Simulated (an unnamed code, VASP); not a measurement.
**One calculation of LiH2N, two programs**

The input INCAR:

```
  PREC = Accurate
  ENCUT = 520
  EDIFF = 1E-8
  ISMEAR = -1
  SIGMA = 0.02
  LREAL = Auto
  LASPH = T
  NELM = 80
  ALGO = Fast
  ISIF = 2
  LWAVE = F
  LCHARG = F
  GGA = PE
  LEFG = T
  NBANDS = 34
```

File KPOINTS:

```
regular mesh
0
Gamma
  6 6 6
```

POSCAR

```
LiH2N
1.0
    0.0000000000      3.4544300000      5.3633600000
    3.4259010000      0.0000000000      5.3633600000
    3.4259010000      3.4544300000      0.0000000000
Li H N
4 8 4
Direct
    0.6175310000      0.6175310000      0.3824690000
    0.3824690000      0.3824690000      0.6175310000
    0.6324690000      0.6324690000      0.8675310000
    0.8675310000      0.8675310000      0.6324690000
    0.6945220000      0.2239260000      0.9714070000
    0.2239260000      0.6945220000      0.1101450000
    0.1101450000      0.9714070000      0.2239260000
    0.9714070000      0.1101450000      0.6945220000
    0.5554780000      0.0260740000      0.2785930000
    0.0260740000      0.5554780000      0.1398550000
    0.1398550000      0.2785930000      0.0260740000
    0.2785930000      0.1398550000      0.5554780000
    0.7394760000      0.2605240000      0.7394760000
    0.2605240000      0.7394760000      0.2605240000
    0.5105240000      0.9894760000      0.5105240000
    0.9894760000      0.5105240000      0.9894760000
```

Input for the unnamed code:

```yaml
crystal:
  lattice:
    - [0.0, 3.45443, 5.36336]
    - [3.425901, 0.0, 5.36336]
    - [3.425901, 3.45443, 0.0]
  atoms:
    - { symbol: Li, position: [0.617531, 0.617531, 0.382469] }
    - { symbol: Li, position: [0.382469, 0.382469, 0.617531] }
    - { symbol: Li, position: [0.632469, 0.632469, 0.867531] }
    - { symbol: Li, position: [0.867531, 0.867531, 0.632469] }
    - { symbol: H, position: [0.694522, 0.223926, 0.971407] }
    - { symbol: H, position: [0.223926, 0.694522, 0.110145] }
    - { symbol: H, position: [0.110145, 0.971407, 0.223926] }
    - { symbol: H, position: [0.971407, 0.110145, 0.694522] }
    - { symbol: H, position: [0.555478, 0.026074, 0.278593] }
    - { symbol: H, position: [0.026074, 0.555478, 0.139855] }
    - { symbol: H, position: [0.139855, 0.278593, 0.026074] }
    - { symbol: H, position: [0.278593, 0.139855, 0.555478] }
    - { symbol: "N", position: [0.739476, 0.260524, 0.739476] }
    - { symbol: "N", position: [0.260524, 0.739476, 0.260524] }
    - { symbol: "N", position: [0.510524, 0.989476, 0.510524] }
    - { symbol: "N", position: [0.989476, 0.510524, 0.989476] }
kpoints:
  mp_grid: { grid: [6, 6, 6] }
scf:
  occupations: { method: fermi_dirac, width: 0.02 }
hamiltonian:
  xc: pbe
  pseudopotentials: { kind: paw }
output:
  forces: true
  stress: true
  populations: true
  efg:
    quadrupole_moments_barn: { Li: -0.0401, H: 0.00285783, "N": 0.02044 }
    contact_densities: true
```

Measurements of this composition are mostly on another form, of space group No. 82.

Alike in both runs: task electric field gradients; functional PBE; k mesh 6 × 6 × 6; occupations fermi-dirac, width 0.02 eV; no spin polarisation.

|  | VASP | unnamed code |
| --- | --- | --- |
| version | VASP 6.6.1 | unnamed code |
| potentials or method | VASP PAW PBE potentials, release 64 (Li_sv, H, N) | plane-wave PAW, scalar-relativistic |
| plane-wave cutoff (eV) | 520 | 420 |
| valence electrons in the cell | 40 | 40 |

The unnamed code gave:

| Property | Result |
| --- | --- |
| gap on the k mesh at the Fermi level (eV) | 3.37 |
| rms of the force components (eV/Å) | 0.053 |
| Vzz of the field gradient on the site that differs most (V/Å²) | -64.8 |

**Question.** Estimate VASP's values.

**Answer.** gap on the k mesh at the Fermi level (eV): 3.38; rms of the force components (eV/Å): 0.051; Vzz of the field gradient on the site that differs most (V/Å²): -63.4.

Atom by atom the forces differ by 0.008 eV/Å (rms over components).

 A k mesh can miss the band edges. Expect the measured gap to be larger: semilocal functionals such as PBE lack the derivative discontinuity.

Run times:

- unnamed code: 14 s of wall time on 1 thread of an Arm Neoverse V2, started by `dft run input.yaml --threads 1 --pin off --max-ram 2560MiB --backend cpu --events-out ev --progress --plain --runs-dir out`.

Each run was timed once on a shared host, so it is rough. A run may also have computed things that aren't shown. The unnamed code was a development build. These times show the scale of the cost.
